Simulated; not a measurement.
## Ag3Sb (Pmm2): electronic heat capacity and spin susceptibility from the density of states

Level of theory: DFT PBEsol, scalar-relativistic, plane waves, PAW.

Settings: cutoff 420 eV, Γ-centred mesh 14×10×8 on the computed 4-atom cell, Gaussian smearing of 0.10 eV; no spin polarisation.

Relaxed cell: Pmm2, a = 3.226 Å, b = 4.668 Å, c = 5.009 Å, α = 90.00°, β = 90.00°, γ = 90.00°, 4 atoms in the primitive cell. Whether it is the stable form of this composition wasn't checked.

The density of states at the Fermi level is 1.119 states/eV in the cell of 4 atoms (1 formula unit; both spins, tetrahedra on a 21×15×12 mesh).

Problem. What Sommerfeld coefficient and Pauli susceptibility does this give?

Solution. Per formula unit N(E_F) = 1.119 states/eV. γ = (π²/3) k_B² N(E_F) N_A = 2.357 mJ/(mol K²) per state/eV, so γ = 2.6 mJ/(mol K²), a mole of formula units. χ_P = μ_B² N(E_F) N_A = 3.23×10⁻⁵ emu/mol per state/eV gives 3.6×10⁻⁵ emu/mol. This is the bare band result: a measured γ of the same phase is as a rule larger by a factor 1 + λ from phonons and spin fluctuations, the spin part of χ is larger by the Stoner factor, and a measured χ also holds orbital and core terms. N(E_F) at one energy is sensitive to the mesh where the density of states has sharp peaks.

Spin-orbit coupling is left out, which matters for the bands of heavy elements.

Cost: a run of the PBEsol single point behind this (4 atoms in its input) took 9.2 min of wall time on one thread of Arm Neoverse N1, with a peak memory of 1.3 GiB. Command: `dft run input.yaml --threads 1 --pin off --max-ram 2560MiB --backend cpu --events-out ev --progress --plain --runs-dir out`. The host was shared, and the program was a development build.
